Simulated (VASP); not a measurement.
Crystal: Pa.

```xyz
1
Lattice="-1.9630 1.9630 1.6194 1.9630 -1.9630 1.6194 1.9630 1.9630 -1.6194" Properties=species:S:1:pos:R:3 pbc="T T T"
Pa    0.0000    0.0000    0.0000
```

```yaml
Program: VASP 6.6.1
Task: relaxation of cell and atoms
Functional: PBE
Potentials_or_basis: VASP PAW PBE potentials, release 64 (Pa)
Cutoff: 600 eV
k_mesh: 13 × 13 × 13
Occupations: fermi-dirac, width 0.1 eV
Spin: no spin polarisation
```

At the start: pressure -0.3 GPa; volume 24.96 Å³/atom.

Problem. Where does the relaxation end?

Solution. Over 6 steps the energy falls by 2.1 meV/atom and the volume is 24.89 Å³/atom (-0.3 %); space group I4/mmm (No. 139, to 0.05 Å).

Step by step:
```csv
step,energy change (eV),largest force (eV/Å),pressure (GPa),volume (Å³)
1,0.0000,0.0000,-0.29,24.96
2,-0.0017,0.0000,0.38,24.80
3,-0.0021,0.0000,0.17,24.84
4,-0.0021,0.0000,0.22,24.84
5,-0.0021,0.0000,-0.20,24.95
6,-0.0021,0.0000,0.05,24.89
```

Final structure:
```
Pa
1.0
    -1.97107    1.97107    1.60158
     1.97107   -1.97107    1.60158
     1.97107    1.97107   -1.60158
Pa
1
Direct
  0.00000 0.00000 0.00000
```

Time and hardware: the PBE cell relaxation behind this took 5.6 min of wall time on one MPI rank of Intel Xeon Platinum 8259CL (Skylake/Cascade Lake). Launch command: `mpirun -np 1 vasp_std > vasp.out`. The host was shared with other jobs, which can slow a run.
